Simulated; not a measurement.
Varying the input for InRh

All trials start from this input:

```yaml
crystal:
  lattice:
    - [3.196, 0.0, 0.0]
    - [0.0, 3.196, 0.0]
    - [0.0, 0.0, 3.196]
  atoms:
    - { symbol: In, position: [0.5, 0.5, 0.5] }
    - { symbol: Rh, position: [0.0, 0.0, 0.0] }
basis:
  ecutwfc: 420
kpoints:
  mp_grid: { grid: [8, 8, 8] }
hamiltonian:
  xc: pbe
scf:
  occupations: { method: gaussian, width: 0.1 }
output:
  forces: true
  stress: true
  eigenvalues: true
```

Command:

```bash
dft run input.yaml --threads 1 --pin off --max-ram 1331MiB --backend cpu --events-out ev --progress --plain --runs-dir out
```

The run converges in 6 SCF iterations on 35 irreducible k-points: pressure 6.33 GPa, no gap.

These settings were drawn at random to show what each does; none of the numbers is a converged property of the crystal. Each trial's input is given as a difference from the reference's; energies are extrapolated to zero smearing where there is one, and pressure is positive in compression. Charged cells sit in a uniform background, and their pressures hang on that convention.

Trial 1:

```diff
+total_charge: -1
 scf:
-  occupations: { method: gaussian, width: 0.1 }
+  occupations: { method: fixed }
+  max_iter: 68
```

The program refuses the input:

```text
Error: inconsistent input (scf.occupations.method, magnetization): a σ = 0 step fill (method: fixed, or a smearing width below the step floor) cannot realise an odd electron count (31) without a locked total moment — the per-k integer fill puts the same N_el/2 bands in each spin channel …
```

Next try, with these keys changed back:

```diff
 scf:
-  occupations: { method: fixed }
+  occupations: { method: gaussian, width: 0.1 }
```

The run converges in 7 SCF iterations on 35 irreducible k-points: pressure 0.42 GPa (with the neutralising background of the charged cell), no gap.

Trial 2:

```diff
 hamiltonian:
-  xc: pbe
+  xc: pw92
```

The run converges in 6 SCF iterations on 35 irreducible k-points: pressure -5.87 GPa, no gap.

Trial 3 (volume scaled):

```diff
 crystal:
   lattice:
-    - [3.196, 0.0, 0.0]
-    - [0.0, 3.196, 0.0]
-    - [0.0, 0.0, 3.196]
+    - [3.0428254211, 0.0, 0.0]
+    - [0.0, 3.0428254211, 0.0]
+    - [0.0, 0.0, 3.0428254211]
 kpoints:
+  band_path: { path: [[0, 0, 0], [0.5, 0, 0], [0.5, 0.5, 0.5]], npoints: 8 }
 hamiltonian:
+  dispersion: d3bj
```

The run converges in 6 SCF iterations on 35 irreducible k-points: pressure 37.17 GPa, no gap.

Trial 4:

```diff
 crystal:
   lattice:
-    - [3.196, 0.0, 0.0]
-    - [0.0, 3.196, 0.0]
-    - [0.0, 0.0, 3.196]
+    - [3.2591961565, 0.3239038354, 0.0545474184]
+    - [0.3239038354, 3.328509641, -0.1558018904]
+    - [0.0545474184, -0.1558018904, 3.0896992868]
   atoms:
-    - { symbol: Rh, position: [0.0, 0.0, 0.0] }
+    - { symbol: Rh, position: [0.0, 0.0, 0.0], spin: 0.5 }
+total_charge: -1
 basis:
-  ecutwfc: 420
+  ecutwfc: 54.0
 kpoints:
-  mp_grid: { grid: [8, 8, 8] }
+  mp_grid: { grid: [1, 1, 1] }
+  band_path: { path: [VBM, CBM], npoints: 5 }
 scf:
+  lower_state_search: "off"
+  max_iter: 66
 output:
+  populations: true
+magnetization:
+  spin_polarized: true
```

It warns that the cutoff lies under the recommended one, 420 eV for these potentials. The SCF settles after 17 iterations, but the program refuses the result:

```text
Error: refused after 17 iterations: one_centre_occupation = 2.22e0 (threshold 2.00e0); read on the In atom at site 0 (counted from 0), in its partial waves of l = 0. The loop had accepted its state. The figure is how many electrons the atom's PAW partial-wave expansion lays in one spin orbital inside its sphere …
```

Trial 5 (origin moved):

```diff
 crystal:
   atoms:
-    - { symbol: In, position: [0.5, 0.5, 0.5] }
-    - { symbol: Rh, position: [0.0, 0.0, 0.0] }
+    - { symbol: In, position: [1.15, 1.346, 0.709] }
+    - { symbol: Rh, position: [0.65, 0.846, 0.209] }
 basis:
-  ecutwfc: 420
+  ecutwfc: 300
 hamiltonian:
-  xc: pbe
+  xc: revpbe
 scf:
+  mixing: { beta: 0.67, ndim: 3, preconditioner: kerker_dos }
+  initial_density: { chi_scale: 0, normalization: atom }
+  max_iter: 79
```

The run converges in 8 SCF iterations on 35 irreducible k-points: pressure 9.44 GPa, no gap. It warns that the cutoff lies under the recommended one, 420 eV for these potentials.

Trial 6:

```diff
+total_charge: -0.1
 kpoints:
-  mp_grid: { grid: [8, 8, 8] }
+  mp_grid: { grid: [2, 2, 2], shift: [0.5, 0.5, 0.5] }
 hamiltonian:
+  hubbard:
+    sites: [{ species: In, l: d, u_eff: 2.1 }]
+    projectors: ortho-atomic
+dielectric:
+  field_mesh: kpoints
```

The program refuses the input:

```text
Error: dielectric: with output.stress: true / relax.cell: / md.ensemble: npt_langevin / elastic: — a dielectric run assembles no stress — the request is not carried onto its reference SCF, so the run would end without the tensor the deck asked for; drop the stress request and compute the stress in a separate scf run of the same crystal
```

Next try, with these keys changed back:

```diff
-dielectric:
-  field_mesh: kpoints
```

The run converges in 9 SCF iterations on 1 irreducible k-point: pressure -2.71 GPa (with the neutralising background of the charged cell), no gap. Under a U the state reached may not be the lowest.

Trial 7:

```diff
+total_charge: 0.25
 basis:
-  ecutwfc: 420
+  ecutwfc: 360
 kpoints:
-  mp_grid: { grid: [8, 8, 8] }
+  mp_grid: { grid: [6, 6, 6] }
 scf:
-  occupations: { method: gaussian, width: 0.1 }
+  occupations: { method: fermi_dirac, width: "100 K" }
 output:
+  bader: true
```

The run converges in 6 SCF iterations on 20 irreducible k-points: pressure 9.31 GPa (with the neutralising background of the charged cell), no gap. It warns that the cutoff lies under the recommended one, 420 eV for these potentials.

Trial 8:

```diff
 kpoints:
-  mp_grid: { grid: [8, 8, 8] }
+  mp_grid: { grid: [2, 2, 2] }
 scf:
+  max_iter: 51
+relax:
+  adjacent_minimum: "off"
+  f_tol: -0.01
```

The program refuses the input:

```text
Error: invalid value for `relax.f_tol`: must be finite and > 0; got -0.01 eV/Å
```

Next try, with these keys changed back:

```diff
-relax:
-  adjacent_minimum: "off"
-  f_tol: -0.01
```

The run converges in 7 SCF iterations on 4 irreducible k-points: energy 309 meV per atom above the reference, pressure 8.74 GPa, no gap.

Trial 9:

```diff
 kpoints:
-  mp_grid: { grid: [8, 8, 8] }
+  mp_grid: { grid: [6, 6, 6], shift: [0.91, 0.96, 0.99] }
 hamiltonian:
-  xc: pbe
+  xc: lda
+  hubbard: { sites: [{ species: Rh, l: d, u: 5.6, j: 0.59 }] }
```

The run converges in 8 SCF iterations on 216 irreducible k-points: pressure -7.67 GPa, no gap. It warns that the count of filled bands differs between k-points; that the mesh lowers the symmetry.

Trial 10:

```diff
+total_charge: -0.1
 basis:
-  ecutwfc: 420
+  ecutwfc: "23 Ha"
 hamiltonian:
-  xc: pbe
+  xc: pw92
 scf:
-  occupations: { method: gaussian, width: 0.1 }
+  occupations: { method: gaussian, width: 0.38 }
```

The run converges in 6 SCF iterations on 35 irreducible k-points: pressure -6.55 GPa (with the neutralising background of the charged cell), no gap.

Run times: 11 of the runs behind this (inputs of 2 atoms; 1 unconverged or failed) lasted 0.59 to 14 s of wall time each (median 1.2 s), on one thread (processor not recorded). For example: PBE+U single point, 0.77 s; revPBE single point, 1.2 s; PBE single point (4 runs), 0.59 to 14 s each; LDA single point (2 runs), 1.2 to 2.2 s each; PBE+D3(BJ) single point, 1.8 s; LDA+U single point, 13 s. This isn't a like-for-like benchmark. The program was a development build.
